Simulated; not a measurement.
# Two inputs for Na2MoO4

This input was run with an electronic-structure code:

```yaml
crystal:
  lattice:
    - [0.0, 4.55444, 4.55444]
    - [4.55444, 0.0, 4.55444]
    - [4.55444, 4.55444, 0.0]
  atoms:
    - { symbol: Na, position: [0.625, 0.625, 0.625] }
    - { symbol: Na, position: [0.125, 0.625, 0.625] }
    - { symbol: Na, position: [0.625, 0.625, 0.125] }
    - { symbol: Na, position: [0.625, 0.125, 0.625] }
    - { symbol: Mo, position: [0.0, 0.0, 0.0] }
    - { symbol: Mo, position: [0.25, 0.25, 0.25] }
    - { symbol: O, position: [0.8870667415, 0.8870667415, 0.8870667415] }
    - { symbol: O, position: [0.9112002246, 0.3629332585, 0.3629332585] }
    - { symbol: O, position: [0.8870667415, 0.8870667415, 0.3387997754] }
    - { symbol: O, position: [0.3629332585, 0.9112002246, 0.3629332585] }
    - { symbol: O, position: [0.3387997754, 0.8870667415, 0.8870667415] }
    - { symbol: O, position: [0.3629332585, 0.3629332585, 0.3629332585] }
    - { symbol: O, position: [0.8870667415, 0.3387997754, 0.8870667415] }
    - { symbol: O, position: [0.3629332585, 0.3629332585, 0.9112002246] }
kpoints:
  mp_grid: { grid: [4, 4, 4], shift: [0.5, 0.5, 0.5] }
scf:
  occupations: { method: fermi_dirac, width: 0.02 }
  initial_density: { chi_scale: 0.3 }
hamiltonian:
  xc: pbesol
  pseudopotentials: { kind: paw }
output:
  forces: true
  stress: true
  populations: true
  efg:
    quadrupole_moments_barn: { Na: 0.104, Mo: -0.022, O: -0.02558 }
    contact_densities: true
  write_density: true
  write_potential: true
  elf: true
  volumetric_format: npy
```

It converged. Of its output the block on the nuclei alone is shown, without the SCF iterations, energies, forces and stress (one atom of each set):

```
--- PAW observables at the nuclei: V_zz in 10²¹ V/m², potentials from the cell's mean, atoms counted from 1 ---
  atom   1  Na V_zz =    +0.967818   η = 0.0000   by run symmetry: allowed   C_q = +2.4338 MHz
            electrostatic potential = -978.709616 V   contact ρ = 5876.022863 e/Å³
  atom   5  Mo V_zz =    +0.000508   η = 0.0000   by run symmetry: allowed   C_q = -0.0003 MHz
            electrostatic potential = -6344.788680 V   contact ρ = 594351.979715 e/Å³
  atom   7  O  V_zz =    +2.224370   η = 0.0000   by run symmetry: allowed   C_q = -1.3758 MHz
            electrostatic potential = -620.298065 V   contact ρ = 2145.050605 e/Å³
```

Problem. Can these gradients be trusted, and how do they compare with a run on standard settings?

Solution. As results of these settings, within the limits told below. Against the standard input the change is `kpoints.mp_grid.shift`: not typed → [0.5, 0.5, 0.5]; `hamiltonian.xc`: pbe → pbesol; `scf.initial_density.chi_scale`: not typed → 0.3. A site carries the number of its first atom; V_zz in 10²¹ V/m².

```csv
site,atom,V_zz standard,η standard,V_zz here,η here
Na,1,1.00,0.00,0.97,0.00
O,7,2.43,0.00,2.22,0.00
```

The largest change of V_zz is on O, from 2.43 to 2.22. In per cent, |V_zz| changes by -3 on Na, -9 on O (all sites that start above 0.5). Sites with |V_zz| of 0.02 or less aren't listed. At these positions, which the reference run relaxed to, the changed run has forces up to 0.3 eV/Å, so its atoms aren't at their own equilibrium. New warnings: symmetry narrowed by mesh.

On the reference run: Without spin–orbit coupling (the program notes it for Mo) the gradients can shift by some per cent, and by up to a factor of two, as the program warns.

Of two timed runs behind this (inputs of 14 atoms), the shorter took 16 s of wall time and the longer 18 s, on one thread of Arm Neoverse V2. Launch command: `dft run input.yaml --threads 1 --pin off --max-ram 2560MiB --backend cpu --events-out ev --progress --plain --runs-dir out`. The hosts were shared, and the program was a development build.
